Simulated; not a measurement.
Level of theory: DFT PBE, scalar-relativistic, plane waves, PAW, and for the lanthanide a 4f-in-core norm-conserving potential. Settings: cutoff 690 eV, Γ-centred meshes spaced at most about 0.3 Å⁻¹, and about 0.25 Å⁻¹ or finer for metals (2π included), Gaussian smearing. No spin polarisation.

All energies are static (0 K, no zero-point motion).

Question: Which of these relaxed structures of TmMg is the lowest in energy?
A.

```
CELL_PARAMETERS angstrom
3.73637 0.00000 0.00000
0.00000 3.73637 0.00000
0.00000 0.00000 3.73637
ATOMIC_POSITIONS crystal
Tm 0.50000 0.50000 0.50000
Mg 0.00000 0.00000 0.00000
```

B.

```
CELL_PARAMETERS angstrom
1.71635 0.99094 5.34980
-1.71635 0.99094 5.34980
0.00000 -1.98188 5.34980
ATOMIC_POSITIONS crystal
Tm 0.00000 0.00000 0.00000
Mg 0.50000 0.50000 0.50000
```

Answer: A. The other, B, lies 89 meV/atom higher. Forms: A caesium chloride type, Pm-3m; B CuPt (L1_1) type, R-3m. Counting all near atoms (those within 1.25 times the shortest distance at each site; a plus sign parts nearer from farther groups): A has Tm 8+6, Mg 8+6; B has Tm 12, Mg 12. Origin: A, reached from a cell as deposited in COD, among other starts; B, invented.

Cells relaxed within their symmetry can be saddle points. Some structure types and database cells were kept out of the candidates from the start, so a known form may be missing.

The lanthanide is trivalent by construction, without f bands, f moments or other valences.
